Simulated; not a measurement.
WO3:

```
W O
1.0
     5.30310    0.00000    0.00000
     0.00000    5.30310    0.00000
     0.00000    0.00000    3.93480
W O
2 6
Direct
  0.00000 0.50000 0.06640
  0.50000 0.00000 0.93360
  0.00000 0.50000 0.50600
  0.50000 0.00000 0.49400
  0.25000 0.25000 0.00000
  0.75000 0.25000 0.00000
  0.75000 0.75000 0.00000
  0.25000 0.75000 0.00000
```

| Item | Value |
| --- | --- |
| Program | unnamed code |
| Task | relaxation of cell and atoms |
| Functional | RPBE |
| Dispersion | D3(BJ) |
| Potentials or basis | built-in PAW |
| Cutoff | 420 eV (not typed: the program's choice for these potentials) |
| k mesh | 4 × 4 × 5 |
| Occupations | fermi-dirac, width 0.05 eV |
| Spin | no spin polarisation |

At the start: volume 13.83 Å³/atom.

Problem. Where does the relaxation end?

Solution. It ends after 14 steps and the volume is 14.10 Å³/atom (+1.9 %); space group P4/nmm (No. 129, to 0.05 Å).

The path:
| step | energy change (eV) | largest force (eV/Å) | volume (Å³) |
| --- | --- | --- | --- |
| 1 | 0.0000 | 0.6692 | 110.66 |
| 2 | -0.7760 | 0.0487 | 115.06 |
| 3 | -0.7904 | 2.3737 | 112.96 |
| 4 | -0.8065 | 0.1648 | 114.11 |
| 5 | -0.8163 | 0.1314 | 113.78 |
| 6 | -0.8226 | 0.1394 | 113.49 |
| 7 | -0.8319 | 0.0223 | 112.73 |
| 8 | -0.8317 | 0.0201 | 112.78 |
| 9 | -0.8317 | 0.0130 | 112.78 |
| 10 | -0.8317 | 0.0027 | 112.78 |
| 11 | -0.8418 | 0.0032 | 112.78 |
| 12 | -0.8418 | 0.0156 | 112.78 |
| 13 | -0.8418 | 0.0005 | 112.79 |
| 14 | -0.8418 | 0.0005 | 112.79 |

Final structure:
```cif
data_structure
_symmetry_space_group_name_H-M 'P 1'
_symmetry_Int_Tables_number 1
_cell_length_a 5.2939
_cell_length_b 5.2939
_cell_length_c 4.0244
_cell_angle_alpha 90.000
_cell_angle_beta 90.000
_cell_angle_gamma 90.000
_cell_volume 112.79
loop_
_atom_site_label
_atom_site_type_symbol
_atom_site_fract_x
_atom_site_fract_y
_atom_site_fract_z
_atom_site_occupancy
W1 W 0.00000 0.50000 0.07607 1
W2 W 0.50000 0.00000 0.92393 1
O1 O 0.00000 0.50000 0.50872 1
O2 O 0.50000 0.00000 0.49128 1
O3 O 0.25000 0.25000 0.00000 1
O4 O 0.75000 0.25000 0.00000 1
O5 O 0.75000 0.75000 0.00000 1
O6 O 0.25000 0.75000 0.00000 1
```

Caveat: the plane-wave basis is chosen anew once the cell has moved, so the energies of steps on either side of that aren't comparable; the pressure holds a Pulay correction of +0.6 GPa for the finite cutoff; the PAW data sets come from PBE, with cores solved anew for the run's functional, which leaves a small shift of forces and pressure.

Run time: a run of the RPBE+D3(BJ) cell relaxation behind this (8 atoms in its input) took 16 s (wall time) on 4 threads of Arm Neoverse V2, with a peak memory of 0.46 GiB. Command: `dft run input.yaml --threads 4 --pin off --max-ram 11264MiB --backend cpu --events-out ev --progress --plain --runs-dir out`. The host was shared, so the time is rough. The program was a development build.
